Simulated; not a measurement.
P2W:

```xyz
6
Lattice="4.2500 -1.5840 0.0000 4.2500 1.5840 0.0000 -3.6613 0.0000 6.5066" Properties=species:S:1:pos:R:3 pbc="T T T"
W    -1.2420    0.0000    4.5969
W     6.0807    0.0000    1.9097
P     1.2017    0.0000    3.9248
P     3.6370    0.0000    2.5818
P     3.7539    0.0000    6.3498
P     1.0848    0.0000    0.1568
```

* Program: an electronic-structure code
* Task: relaxation of cell and atoms
* Functional: r2SCAN
* Potentials or basis: built-in PAW
* Cutoff: 500 eV (not typed: the program's choice for these potentials)
* k mesh: 9 × 9 × 4
* Occupations: fermi-dirac, width 0.05 eV
* Spin: no spin polarisation

At the start: volume 14.60 Å³/atom.

**Question.** Where does the relaxation end?

**Answer.** It ends after 6 steps and the volume is 14.71 Å³/atom (+0.7 %); space group C2/m (No. 12, to 0.05 Å).

Step by step:
| step | energy change (eV) | largest force (eV/Å) | volume (Å³) |
| --- | --- | --- | --- |
| 1 | 0.0000 | 0.2721 | 87.60 |
| 2 | -0.0126 | 0.0537 | 88.25 |
| 3 | -0.0131 | 0.0299 | 88.26 |
| 4 | -0.0133 | 0.0220 | 88.22 |
| 5 | -0.0133 | 0.0028 | 88.23 |
| 6 | -0.0135 | 0.0028 | 88.23 |

Final structure:
```cif
data_structure
_symmetry_space_group_name_H-M 'P 1'
_symmetry_Int_Tables_number 1
_cell_length_a 4.5328
_cell_length_b 4.5328
_cell_length_c 7.4700
_cell_angle_alpha 117.217
_cell_angle_beta 117.217
_cell_angle_gamma 41.214
_cell_volume 88.23
loop_
_atom_site_label
_atom_site_type_symbol
_atom_site_fract_x
_atom_site_fract_y
_atom_site_fract_z
_atom_site_occupancy
W1 W 0.15792 0.15792 0.70652 1
W2 W 0.84208 0.84208 0.29348 1
P1 P 0.39980 0.39980 0.59880 1
P2 P 0.60020 0.60020 0.40120 1
P3 P 0.86156 0.86156 0.97472 1
P4 P 0.13844 0.13844 0.02528 1
```

Caveat: the plane-wave basis is chosen anew once the cell has moved, so the energies of steps on either side of that aren't comparable; the PAW data sets come from PBE, with cores solved anew for the run's functional, which leaves a small shift of forces and pressure.

Timing: a run of the r2SCAN cell relaxation behind this (6 atoms in its input) took 96 s on 2 threads of Arm Neoverse V2, with a peak memory of 0.89 GiB. Launch command: `dft run input.yaml --threads 2 --pin off --max-ram 5632MiB --backend cpu --events-out ev --progress --plain --runs-dir out`. The host was shared, and the program was a development build.
